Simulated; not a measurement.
## Energy ranking of ZrC structures

Level of theory: DFT PBE, scalar-relativistic, plane waves, PAW. Settings: cutoff 420 eV, Γ-centred meshes spaced at most about 0.3 Å⁻¹, and about 0.25 Å⁻¹ or finer for metals (2π included), Gaussian smearing. No spin polarisation.

Energies over the elements count from the elements' standard structures at the same level, with no fitted energy shifts.

These are static total energies at zero pressure. Larger cells and other orderings weren't all tried, so the list isn't exhaustive. Kohn–Sham gaps at this level usually fall short of measured ones. The reference form of C is held partly by dispersion forces, which this level lacks.

Invented guesses and database cells were relaxed alike, and ends that match in structure were merged. ΔE counts from the first row. Coordination counts C atoms around Zr (those within 1.25 times the shortest such distance or 1.15 times the sum of covalent radii). The ends were matched against large subsets of the Crystallography Open Database and the Materials Project, so a missing match doesn't prove that a structure is unreported.

| # | reached from | type and space group | atoms | Å³/atom | coordination | ΔE (meV/atom) | gap on mesh (eV) | in databases |
| --- | --- | --- | --- | --- | --- | --- | --- | --- |
| 1 | a cell as deposited in COD | rock salt, Fm-3m (No. 225) | 2 | 13.1 | Zr 6 | 0 | 0.00 | COD |
| 2 | a Materials Project cell | anti-nickel arsenide, P6_3/mmc (No. 194) | 4 | 13.0 | Zr 6 | 168 | 0.00 | Materials Project |
| 3 | 6-connected net, two elements alternating | P6_3/mmc (No. 194) | 8 | 13.5 | Zr 6 | 292 | 0.00 | no match |
| 4 | close-packed metal layers stacked A, repeated with a shift to B, changed on relaxing | zinc blende, F-43m (No. 216) | 2 | 16.5 | Zr 4 | 618 | 0.49 | no match |
| 5 | 6-connected net, two elements alternating | tungsten carbide, P-6m2 (No. 187) | 2 | 13.6 | Zr 6 | 725 | 0.00 | no match |
| 6 | ordered vacancies on the cation sites of antifluorite | P4_2/mmc (No. 131) | 4 | 16.7 | Zr 4 | 1024 | 0.00 | no match |
| 7 | random cell | tetragonally distorted caesium chloride, P4/mmm (No. 123) | 2 | 12.5 | Zr 8 | 1230 | 0.00 | no match |

The lowest: Space group Fm-3m (No. 225), cubic, a = 4.709 Å. Around Zr lie 6 C at 2.35 Å; around C lie 6 Zr at 2.35 Å. Its energy over the elements is −0.86 eV/atom. It is a structure that the Crystallography Open Database (COD) lists.

```xyz
2
Lattice="0.0000 2.3544 2.3544 2.3544 0.0000 2.3544 2.3544 2.3544 0.0000" Properties=species:S:1:pos:R:3 pbc="T T T"
Zr    0.0000    0.0000    0.0000
C     2.3544    2.3544    2.3544
```

The second: Space group P6_3/mmc (No. 194), hexagonal, a = 3.376 Å, c = 5.282 Å. Zr has 6 C at 2.35 Å; C has 6 Zr at 2.35 Å and 2 C at 2.64 Å. Counting C atoms around Zr, the first and the second both have Zr 6. Shaken at random and relaxed again, row 4 came back. Cells without such a test can be saddle points. Some structure types and database cells were kept out of the candidates from the start, so a known form may be missing.
